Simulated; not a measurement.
WO3 (Pm-3m) from a database structure at its r2SCAN geometry, run in a PAW code at 3 levels of theory. No spin polarisation and no zero-point or thermal motion.

The DDH-PBE0 input:
```yaml
crystal:
  lattice:
    - [3.7964302443, 0.0, 0.0]
    - [0.0, 3.7964302443, 0.0]
    - [0.0, 0.0, 3.7964302443]
  atoms:
    - { symbol: W, position: [0.0, 0.0, 0.0] }
    - { symbol: O, position: [0.0, 0.0, 0.5] }
    - { symbol: O, position: [0.0, 0.5, 0.0] }
    - { symbol: O, position: [0.5, 0.0, 0.0] }
  host: atoms
kpoints:
  mp_grid: { grid: [4, 4, 4] }
  band_path:
    path: [[0.0, 0.0, 0.0], [0.0, 0.5, 0.0], [0.5, 0.5, 0.0], [0.5, 0.5, 0.5]]
    npoints: 1
hamiltonian:
  xc:
    exchange: pbe
    correlation: pbe
    exx: { coeff: inverse_dielectric }
scf:
  occupations: { method: fixed }
  n_extra_bands: 5
output:
  forces: true
  stress: true
  eigenvalues: true
```

Main results, then, where recorded, the levels near the gap in eV from the Fermi energy (columns number the bands from 0), one row a point of the path (Γ, X, M, R):
```
Crystal: 4 atoms, lattice volume = 54.718 Å³
Symmetry: 48 space group operations
Space group: Pm-3m (ITA 221)
```
```
ε∞ on k-mesh 4×4×4 of a primitive cell: xx 8.9330, yy 8.9330, zz 8.9330; 3/Tr ε∞, of that cell with its empty space = 0.11194474960755532
Basis set: ecut = 420 eV, 1045 PW (Γ)
Bands: 21, of which v1, the nominal top of the filled ones, is band 16 counted from 1 (15 counted from 0)
k-points: 10 of 64
hybrid outer 1: dexx = +2.244e-3 eV, tail = 2.13e-6 eV
hybrid outer 2: dexx = +3.159e-8 eV, tail = 1.63e-8 eV, Δε = 9.88e-4 eV
Free energy (F): -12087.057885 eV
Fermi energy:    5.552135 eV
--- Stress (GPa, compression-positive) ---
        1.846673       0.000000       0.000000
        0.000000       1.846673       0.000000
        0.000000       0.000000       1.846673
  P = ⅓ Tr σ = 1.8467 GPa (18.467 kbar)
```
```tsv
band_12	band_13	band_14	band_15	band_16	band_17	band_18
-1.197	-1.057	-1.057	-1.057	1.383	1.383	1.383
-2.553	-1.528	-1.084	-1.084	1.441	5.089	5.089
-2.314	-1.990	-1.990	-0.012	5.112	5.112	6.571
-5.658	0.000	0.000	0.000	6.597	6.597	6.597
```

DDH-PBE0 gives an indirect gap of 1.38 eV, from R to Γ; the least direct gap is 2.44 eV at Γ.

PBE0. Against the first input these blocks differ (the band path and keys that only write files left aside):
```yaml
hamiltonian:
  xc: pbe0
```
(crystal.host left out)

```
Basis set: ecut = 420 eV, 1045 PW (Γ)
Bands: 21, of which v1, the nominal top of the filled ones, is band 16 counted from 1 (15 counted from 0)
k-points: 10 of 64
hybrid outer 1: dexx = +2.466e-2 eV, tail = 3.56e-5 eV
hybrid outer 2: dexx = +6.218e-7 eV, tail = 1.40e-8 eV, Δε = 3.20e-3 eV
Free energy (F): -12085.791366 eV
Fermi energy:    4.734213 eV
--- Stress (GPa, compression-positive) ---
       -2.862663       0.000000       0.000000
        0.000000      -2.862663       0.000000
        0.000000       0.000000      -2.862663
  P = ⅓ Tr σ = -2.8627 GPa (-28.627 kbar)
```
```tsv
band_12	band_13	band_14	band_15	band_16	band_17	band_18
-1.225	-1.080	-1.080	-1.080	2.410	2.410	2.410
-2.656	-1.588	-1.109	-1.109	2.472	6.315	6.315
-2.440	-2.073	-2.073	-0.012	6.340	6.340	7.914
-5.914	0.000	0.000	0.000	7.944	7.944	7.944
```

The PBE0 gap is indirect, 2.41 eV (R to Γ), below the direct gap of 3.49 eV at Γ. The mean pressure is -2.9 GPa (compression positive), so PBE0 would shrink the cell's volume. (The program warns that its thresholds are loose for a hybrid's stress.)

Hartree-Fock. Against the first input these blocks differ (the band path and keys that only write files left aside):
```yaml
hamiltonian:
  xc: hf
```
(crystal.host left out)

```
Basis set: ecut = 420 eV, 1045 PW (Γ)
Bands: 21, of which v1, the nominal top of the filled ones, is band 16 counted from 1 (15 counted from 0)
k-points: 10 of 64
hybrid outer 1: dexx = +1.408e0 eV, tail = 7.31e-3 eV
hybrid outer 2: dexx = +9.871e-4 eV, tail = 3.98e-5 eV, Δε = 6.48e-2 eV
hybrid outer 3: dexx = +1.247e-5 eV, tail = 4.35e-7 eV, Δε = 5.11e-3 eV
hybrid outer 4: dexx = +5.856e-8 eV, tail = 1.65e-8 eV, Δε = 4.51e-4 eV, ΔF = 4.80e-30 eV/Å
Free energy (F): -11936.317875 eV
Fermi energy:    1.343633 eV
--- Stress (GPa, compression-positive) ---
      -10.066094       0.000000       0.000000
        0.000000     -10.066094       0.000000
        0.000000       0.000000     -10.066094
  P = ⅓ Tr σ = -10.0661 GPa (-100.661 kbar)
```
```tsv
band_12	band_13	band_14	band_15	band_16	band_17	band_18
-1.479	-1.216	-1.216	-1.216	9.341	9.341	9.341
-3.163	-1.921	-1.282	-1.282	9.425	13.771	13.771
-2.901	-2.494	-2.494	-0.016	13.813	13.813	15.912
-6.898	0.000	0.000	0.000	15.966	15.966	15.966
```

Hartree-Fock gives an indirect gap of 9.34 eV, from R to Γ; the least direct gap is 10.56 eV at Γ. At this geometry Hartree-Fock finds -10.1 GPa, compression counted positive: its own equilibrium volume is smaller. The stress of a hybrid is loosely converged here.

Totals of different functionals can't be compared.

Spin-orbit coupling is left out, which matters wherever the heavy atoms make up the band edges.

The meshes of the hybrids are coarse, so their gaps aren't converged to the digits shown.

Run times: 7 timed runs behind this (inputs of 4 atoms) took 1.6 to 31 s of wall time each (median 15 s), on 2 threads of Arm Neoverse V1. Of these: PBE band structure, 1.6 s; PBE relaxation, 4.3 s; r2SCAN relaxation, 7.9 s; PBE0 single point, 22 s. Launch command: `dft run input.yaml --threads 2 --pin off --max-ram 2211MiB --backend cpu --events-out ev --progress --plain --runs-dir out`. The times give a sense of scale, and aren't a controlled comparison. The machines were shared with other jobs. The program was a development build.
